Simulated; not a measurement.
Crystal: YbS.

```
Yb S
1.0
     0.00000    2.83850    2.83850
     2.83850    0.00000    2.83850
     2.83850    2.83850    0.00000
Yb S
1 1
Direct
  0.50000 0.50000 0.50000
  0.00000 0.00000 0.00000
```

```yaml
Program: an electronic-structure code
Task: relaxation of cell and atoms
Functional: RPBE
Dispersion: D4
Potentials_or_basis: built-in PAW
Cutoff: "420 eV (not typed: the program's choice for these potentials)"
k_mesh: 8 × 8 × 8
Occupations: fermi-dirac, width 0.05 eV
Spin: collinear spin, ferromagnetic start
Starting_moments: "[1.0, 0.0] μB"
```

At the start: volume 22.87 Å³/atom.

Task: Where does the relaxation end?

Result: It ends after 5 steps and the volume is 21.00 Å³/atom (-8.2 %); space group Fm-3m (No. 225, to 0.05 Å); moment 0.00 μB per cell.

Step by step:
```
step  energy change (eV)  largest force (eV/Å)  volume (Å³)
   1              0.0000                0.0000        45.74
   2             -0.0480                0.0000        40.65
   3             -0.0562                0.0000        42.20
   4             -0.0565                0.0000        42.01
   5             -0.0558                0.0000        42.01
```

Final structure:
```
Yb S
1.0
     0.00000    2.75911    2.75911
     2.75911    0.00000    2.75911
     2.75911    2.75911    0.00000
Yb S
1 1
Direct
  0.50000 0.50000 0.50000
  0.00000 0.00000 0.00000
```

Caveat: the plane-wave basis is chosen anew once the cell has moved, so the energies of steps on either side of that aren't comparable; without U or exact exchange the f levels are misplaced, which can close gaps and shift moments and volumes; pairwise dispersion overbinds metals, which lowers pressure and volume; the PAW data sets come from PBE, with cores solved anew for the run's functional, which leaves a small shift of forces and pressure; the starting moments weren't kept.

Time and hardware: the RPBE+D4 cell relaxation behind this (2 atoms in its input) needed 10 s (wall time) on 2 threads of Arm Neoverse V2, with a peak memory of 0.36 GiB. The command was `dft run input.yaml --threads 2 --pin off --max-ram 5120MiB --backend cpu --events-out ev --progress --plain --runs-dir out`. The host was shared, so the time is rough. The program was a development build.
